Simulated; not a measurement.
Structure: a 12-atom cell of VInO4 (Cmcm) from a materials database, at its r2SCAN minimum. The symmetry is Cmcm (No. 63, orthorhombic); a = 5.745 Å, b = 8.523 Å, c = 6.644 Å in the conventional setting, 13.55 Å³ an atom. V is surrounded by 4 O at 1.66–1.77 Å; In is surrounded by 6 O at 2.14–2.18 Å; O is surrounded by 1 V at 1.66 Å and 1 In at 2.14 Å; O is surrounded by 1 V at 1.77 Å and 2 In at 2.18 Å.

```xyz
12
Lattice="2.8725 -4.2614 0.0000 2.8725 4.2614 0.0000 0.0000 0.0000 6.6440" Properties=species:S:1:pos:R:3 pbc="T T T"
V     2.8725   -1.1940    1.6610
V     2.8725    1.1940    4.9830
In    0.0000    0.0000    3.3220
In    0.0000    0.0000    0.0000
O     2.8725    2.1476    3.6260
O     2.8725   -2.1476    0.3040
O     2.8725   -2.1476    3.0181
O     2.8725    2.1476    6.3401
O     4.3485    0.2115    4.9830
O     1.3964   -0.2115    1.6610
O     4.3485   -0.2115    1.6610
O     1.3964    0.2115    4.9830
```

4 runs of the program on this cell differ in the functional (and in the settings that go with it). Levels are in eV from each run's valence top; v1 is the last filled band, c1 the first empty one.

Run A, mean stress -2.0 GPa (compression positive):

| point | v2 | v1 | c1 | c2 |
| --- | --- | --- | --- | --- |
| Γ | -0.29 | -0.10 | 5.83 | 6.01 |
| Y | -0.12 | 0.00 | 5.48 | 5.82 |
| C₀ | -0.31 | -0.17 | 5.48 | 5.75 |

Run B, mean stress +5.1 GPa (compression positive):

| point | v2 | v1 | c1 | c2 |
| --- | --- | --- | --- | --- |
| Γ | -0.22 | -0.03 | 3.51 | 3.68 |
| Y | -0.11 | 0.00 | 3.17 | 3.50 |
| C₀ | -0.28 | -0.16 | 3.18 | 3.44 |

Run C, mean stress -1.9 GPa (compression positive):

| point | v2 | v1 | c1 | c2 |
| --- | --- | --- | --- | --- |
| Γ | -0.29 | -0.10 | 5.06 | 5.25 |
| Y | -0.11 | 0.00 | 4.71 | 5.05 |
| C₀ | -0.31 | -0.17 | 4.72 | 4.98 |

Run D, mean stress 0.0 GPa (compression positive):

| point | v2 | v1 | c1 | c2 |
| --- | --- | --- | --- | --- |
| Γ | -0.24 | -0.05 | 3.85 | 4.08 |
| Y | -0.11 | 0.00 | 3.60 | 3.85 |
| C₀ | -0.29 | -0.16 | 3.61 | 3.79 |

**Question.** Match the runs to PBE, r2SCAN, HSE06, PBE0.

**Answer.** A is PBE0, B is PBE, C is HSE06, D is r2SCAN. In order of the gap: PBE 3.17, r2SCAN 3.60, HSE06 4.71, PBE0 5.48 eV. The stress vanishes for r2SCAN, which relaxed the cell.

No spin polarisation and no zero-point or thermal motion.

Spin-orbit coupling is left out, which matters wherever the heavy atoms make up the band edges.

The program warns that its thresholds are loose for a hybrid's stress.

The meshes of the hybrids are coarse, so their gaps aren't converged to the digits shown.

Wall times with 12 atoms in the input: r2SCAN single point, 6.4 s; PBE band structure, 9.2 s; PBE relaxation, 16 s; r2SCAN relaxation, 19 s; HSE06 single point, 63 s; PBE0 single point, 69 s. They ran on one NVIDIA H100 GPU, with 2 threads of AMD EPYC 7R13 (Zen 3). The times give a sense of scale, and aren't a controlled comparison. The hosts were shared, and the program was a development build.
